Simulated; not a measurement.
## Th2N3 (La2O3-type structure)

**What was measured.** A measured cell of trigonal Th2N3 (space group P-3m1) at 298 K, from the Crystallography Open Database (2012, doi:10.1021/ic300025b), has a, c = 3.885, 6.185 Å and 16.17 Å³/atom.

Method: PBE, scalar-relativistic; no spin polarisation; PAW, 420 eV, 8×8×6 k-mesh, Gaussian smearing of 0.05 eV. The datasets are the program's generated set soft_2.

```cif
data_structure
_symmetry_space_group_name_H-M 'P-3m1'
_symmetry_Int_Tables_number 164
_cell_length_a 3.9154
_cell_length_b 3.9154
_cell_length_c 6.1444
_cell_angle_alpha 90.000
_cell_angle_beta 90.000
_cell_angle_gamma 120.000
_cell_volume 81.58
loop_
_atom_site_label
_atom_site_type_symbol
_atom_site_symmetry_multiplicity
_atom_site_Wyckoff_symbol
_atom_site_fract_x
_atom_site_fract_y
_atom_site_fract_z
_atom_site_occupancy
Th1 Th 2 d 0.33333 0.66667 0.24913 1
N1 N 1 a 0.00000 0.00000 0.00000 1
N2 N 2 d 0.33333 0.66667 0.64157 1
```

The start was a prototype's sites filled with these elements; the Crystallography Open Database holds the compound in this structure.

The cell above was scaled in volume, and shape and atoms were relaxed at each volume within its symmetry. Energies are counted from the cell above.

The cell is relaxed to zero pressure at this level.

```tsv
V (Å³/atom)	ΔE (meV/atom)	P from the stress (GPa)
15.418	24.16	9.10
15.663	12.43	6.36
15.989	3.00	3.02
16.315	0.00	0.00
16.642	2.88	-2.75
16.968	11.09	-5.22
17.457	32.15	-8.45
17.947	62.30	-11.22
```

**Question.** Do the energies and the pressures agree? Compare −ΔE/ΔV between neighbouring points (1 meV/Å³ = 0.1602 GPa) with the mean of their pressures.

**Answer.** 
```csv
interval (Å³/atom),−ΔE/ΔV (GPa),mean P (GPa)
15.42 to 15.66,7.7,7.7
15.66 to 15.99,4.6,4.7
15.99 to 16.32,1.5,1.5
16.32 to 16.64,-1.4,-1.4
16.64 to 16.97,-4.0,-4.0
16.97 to 17.46,-6.9,-6.8
17.46 to 17.95,-9.9,-9.8
```
They differ by 0.06 GPa at most.

**Question.** What do the two routes give for V0, B0 and B0′?

**Answer.** A third-order Birch–Murnaghan fit of the energies: V0 = 16.31 Å³/atom, B0 = 144 GPa, B0′ = 4.2. A polynomial of P in ln V, with B = −dP/d ln V at P = 0: V0 = 16.31 Å³/atom, B0 = 144 GPa, B0′ = 4.1.

B0·V0 = 143.6 GPa × 16.31 Å³ = 14.62 eV/atom sets the scale: near the minimum ΔE ≈ ½ B0 V0 x², with x = V/V0 − 1, and a pressure of 1.4 GPa squeezes the volume by about 1 %. At the ends of the curve: x = −5.5 % predicts 21.9 meV/atom and the run gives 24.2; x = +10.0 % predicts 73.5 meV/atom and the run gives 62.3. The lopsidedness is anharmonic: atoms resist being pushed together more than being pulled apart.

**Against experiment.** PBE gives 3.915, 6.144 Å and 16.32 Å³/atom, +0.9 % in volume (+0.3 % in length) from the database's cell. The axes miss by +0.8 %, −0.6 %, so errors cancel in the volume. PBE usually overestimates volumes by a few per cent.

No spin–orbit coupling, a notable omission for heavy elements. The cell is a metal with an odd number of electrons, and spin polarisation wasn't tried.

Wall times with 5 atoms in the input, where recorded: PBE fixed-volume relaxation (7 runs), 7.7 to 13 s each; PBE single point, 15 s. They ran on 4 threads of Arm Neoverse V2. Launch command: `dft run input.yaml --threads 4 --pin off --max-ram 8192MiB --backend cpu --events-out ev --progress --plain --runs-dir out`. The times give a sense of scale, and aren't a controlled comparison. The hosts were shared, so the times are rough. The program was a development build.
